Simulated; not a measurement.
## Sr3SnO: field gradients at two levels of theory

Cell: an entry of the Crystallography Open Database (COD), whose atoms a relaxation with PBE at fixed cell left in place.

```
Sr Sn O
1.0
     5.12000    0.00000    0.00000
     0.00000    5.12000    0.00000
     0.00000    0.00000    5.12000
Sr Sn O
3 1 1
Cartesian
  0.0000 2.5600 2.5600
  2.5600 0.0000 2.5600
  2.5600 2.5600 0.0000
  0.0000 0.0000 0.0000
  2.5600 2.5600 2.5600
```

Atom numbers follow the list; atoms alike are taken as one site, whose name carries the number of the first.

First run. Computed with an electronic-structure code: DFT, PBE, plane waves and PAW, scalar-relativistic, 420 eV cutoff, Γ-centred 9×9×9 k-points, Fermi–Dirac smearing 0.05 eV.

```
site  atom  V_zz (10²¹ V/m²)     η
  Sr     1             -6.82  0.00
```

Second run. The same atoms and settings, except that the functional is LDA.

(1) What does the second run give?

## Answers

(1) 

```json
{"site": "Sr", "atom": "1", "V_zz": "-6.77", "η": "0.00", "change of V_zz": "+0.05"}
```

The largest change of V_zz is on Sr, from -6.82 to -6.77. In per cent, |V_zz| changes by -1 on Sr (all sites that start above 2). Sites without a gradient aren't listed.

With no gap above 0.1 eV, as in a metal, the gradients can converge slowly in k. Without spin–orbit coupling (the program notes it for Sr) the gradients can shift by some per cent, and by up to a factor of two, as the program warns.

Run times: of two timed runs behind this (inputs of 5 atoms), the shorter needed 6.5 s of wall time and the longer 7.6 s, on 4 threads of Intel Xeon Platinum 8259CL (Skylake/Cascade Lake). Launch command: `dft run input.yaml --threads 4 --pin off --max-ram 8192MiB --backend cpu --events-out ev --progress --plain --runs-dir out`. The hosts were shared, and the program was a development build.
